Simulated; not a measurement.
Ti on a Ga site in Ga2O3, calculated

All numbers are calculated (PBE, collinear spin where a state has unpaired electrons to hold, no spin-orbit coupling; PAW set soft_2, 420 eV, k-mesh 2×2×2 shifted by half a step), not measured.

The relaxed host crystal (Kohn–Sham gap 2.01 eV over the whole zone):

```cif
data_structure
_symmetry_space_group_name_H-M 'P 1'
_symmetry_Int_Tables_number 1
_cell_length_a 6.4151
_cell_length_b 6.4151
_cell_length_c 5.8776
_cell_angle_alpha 103.293
_cell_angle_beta 103.293
_cell_angle_gamma 27.810
_cell_volume 109.64
loop_
_atom_site_label
_atom_site_type_symbol
_atom_site_fract_x
_atom_site_fract_y
_atom_site_fract_z
_atom_site_occupancy
Ga1 Ga 0.34150 0.34150 0.68582 1
Ga2 Ga 0.65850 0.65850 0.31418 1
Ga3 Ga 0.91007 0.91007 0.20527 1
Ga4 Ga 0.08993 0.08993 0.79473 1
O1 O 0.50397 0.50397 0.74331 1
O2 O 0.49603 0.49603 0.25669 1
O3 O 0.82630 0.82630 0.43566 1
O4 O 0.17370 0.17370 0.56434 1
O5 O 0.16351 0.16351 0.10920 1
O6 O 0.83649 0.83649 0.89080 1
```

Supercell of 40 atoms, rows of the matrix [[0,-1,-1],[-2,1,0],[-2,2,-1]] times the cell vectors; Ti on a Ga site at (0.341, 0.341, 0.686) in fractions of the cell above. Atoms are relaxed at the host's cell; charged cells sit in a uniform background.

Distances from the Ti atom (Å), by shell of the perfect crystal:

| shell | perfect crystal | charge +1 | charge 0 |
| --- | --- | --- | --- |
| 3 O | 1.97 | 1.90 (1.88 to 1.95) | 1.96 |
| 1 O | 2.04 | 2.05 | 2.06 |
| 2 O | 2.11 | 2.14 | 2.15 |
| 2 Ga | 3.08 | 3.12 | 3.11 |

| charge | moment of the cell (μB) | moment on Ti (μB) | gap of the cell on the mesh (eV) | carriers |
| --- | --- | --- | --- | --- |
| +1 | 0.00 | 0.00 | 2.83 | none in the bands |
| 0 | 0.53 | 0.41 | 0.00 | in a band of the host or near its edge |

On this mesh the host's own supercell has a gap of 2.96 eV.

At charge 0 a carrier lies in a band of the host or at its edge (levels aligned by the semicore states), so it isn't shown to be bound to the defect (semilocal functionals spread carriers too far and can miss a bound one), and no level is taken from that state.

No formation energy is given for the neutral state, since the neutral cell holds a carrier in a band.

No transition between neighbouring charges can be given. At the conduction band bottom the charges +1 and 0 tie once band filling is counted. Lowest charge for a Fermi level at the valence band top: +1, at mid gap: +1 (among the charges +1, 0). With the Fermi level at the valence band top the state +1 costs -4.98 eV, and -3.98 eV with the Fermi level at mid gap, which lies 1.00 eV above the valence band top; atoms are taken from and to the elements' standard states, where compounds of them would form first, so a negative cost isn't reached.

Relaxed cell at charge +1:

```
Ga2O3 Ti_Ga charge 1
1.0
    -4.8291   -1.5416   -5.7152
    -6.2271    4.6249   -0.0062
     1.3980    6.1665   -5.7089
Ti Ga O
1 15 24
Direct
  0.6433 0.6712 0.6577
  0.9074 0.4116 0.4126
  0.1509 0.1687 0.1605
  0.4013 0.9156 0.9192
  0.6013 0.0838 0.0885
  0.8500 0.8335 0.8391
  0.1006 0.5817 0.5873
  0.3515 0.3328 0.3371
  0.4586 0.7168 0.3267
  0.7159 0.4646 0.0797
  0.9654 0.2151 0.8305
  0.2077 0.9670 0.5774
  0.7881 0.0388 0.4177
  0.0360 0.7856 0.1700
  0.2829 0.5339 0.9227
  0.5360 0.2815 0.6707
  0.5017 0.4931 0.7557
  0.7518 0.2443 0.5066
  0.0034 0.9922 0.2557
  0.2518 0.7420 0.0056
  0.7494 0.2587 0.9931
  0.9993 0.0084 0.7444
  0.2498 0.7565 0.4950
  0.5007 0.5077 0.2438
  0.4133 0.9360 0.1515
  0.6631 0.6836 0.8998
  0.9099 0.4371 0.6532
  0.1636 0.1857 0.4015
  0.8337 0.8164 0.5968
  0.0854 0.5658 0.3497
  0.3390 0.3145 0.0983
  0.5881 0.0623 0.8473
  0.0734 0.6012 0.8169
  0.3240 0.3489 0.5686
  0.5741 0.0989 0.3197
  0.8225 0.8491 0.0698
  0.1793 0.1506 0.9301
  0.4278 0.8925 0.6799
  0.6701 0.6509 0.4377
  0.9278 0.4015 0.1817
```

Caveats: semilocal functionals make gaps too small, which shifts levels too; small supercell, so energies and levels can be off by tenths of an eV; only one start was made, so other minima are possible.

Timing: 6 of the runs behind this took 5.5 s to 5.3 min of wall time each (median 60 s), on 8 threads of Arm Neoverse V1. For example: PBE single point (40 atoms), 5.5 s; PBE cell relaxation (10 atoms), 39 s; PBE relaxation (2 runs, 40 atoms), 82 s to 3.1 min each; PBE phonon run, 5.3 min. Launch command: `dft run input.yaml --threads 8 --pin off --max-ram 16384MiB --backend cpu --events-out ev --progress --plain --runs-dir out`. Each time covers all that its run computed. The machines were shared, so the times are rough. The program was a development build.
